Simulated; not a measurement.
What a change of settings does to a run on CdAu

The cell comes from COD entry 1510072, which wasn't checked; take it as a given geometry.

First run: DFT, PBE, all-electron PAW with datasets made for the crystal, scalar-relativistic.

Command: `dft run input.yaml --threads 1 --pin off --max-ram 3072MiB --backend cpu --events-out ev --progress --plain --runs-dir out` The run took 29 s on 1 thread of Intel(R) Xeon(R) 6975P-C (Granite Rapids), on a shared host, peak memory 0.94 GiB.

```yaml
crystal:
  lattice:
    - [4.7645, 0.0, 0.0]
    - [0.0, 3.154, 0.0]
    - [0.0, 0.0, 4.8644]
  atoms:
    - { symbol: Cd, position: [0.25, 0.0, 0.312] }
    - { symbol: Cd, position: [0.75, 0.0, 0.688] }
    - { symbol: Au, position: [0.25, 0.5, 0.812] }
    - { symbol: Au, position: [0.75, 0.5, 0.188] }
kpoints:
  mp_grid: { grid: [7, 10, 7] }
  band_path:
    path:
      - [0.0, 0.0, 0.0]
      - [0.5, 0.0, 0.0]
      - [0.5, 0.5, 0.0]
      - [0.0, 0.5, 0.0]
      - [0.0, 0.0, 0.0]
      - [0.0, 0.0, 0.5]
      - [0.5, 0.0, 0.5]
      - [0.5, 0.5, 0.5]
      - [0.0, 0.5, 0.5]
    npoints: 8
scf:
  occupations: { method: fermi_dirac, width: 0.08 }
hamiltonian:
  xc: pbe
  pseudopotentials: { kind: all_electron, datasets: crystal }
output:
  forces: true
  stress: true
  eigenvalues: true
  efg: { contact_densities: true }
```

Result: converged; pressure 6.40 GPa; largest force 0.221 eV/Å; no gap on the k mesh; 10 SCF iterations.

No spin–orbit coupling, which matters for the heavy atoms here.

The input is then changed:

```diff
@@ -28,4 +28,5 @@
   xc: pbe
   pseudopotentials: { kind: all_electron, datasets: crystal }
+  dispersion: d3bj
 output:
   forces: true
```

**Question.** Predict the outcome of the changed run.

**Answer.** It converged; pressure 1.25 GPa; largest force 0.217 eV/Å; no gap on the k mesh; 10 SCF iterations.
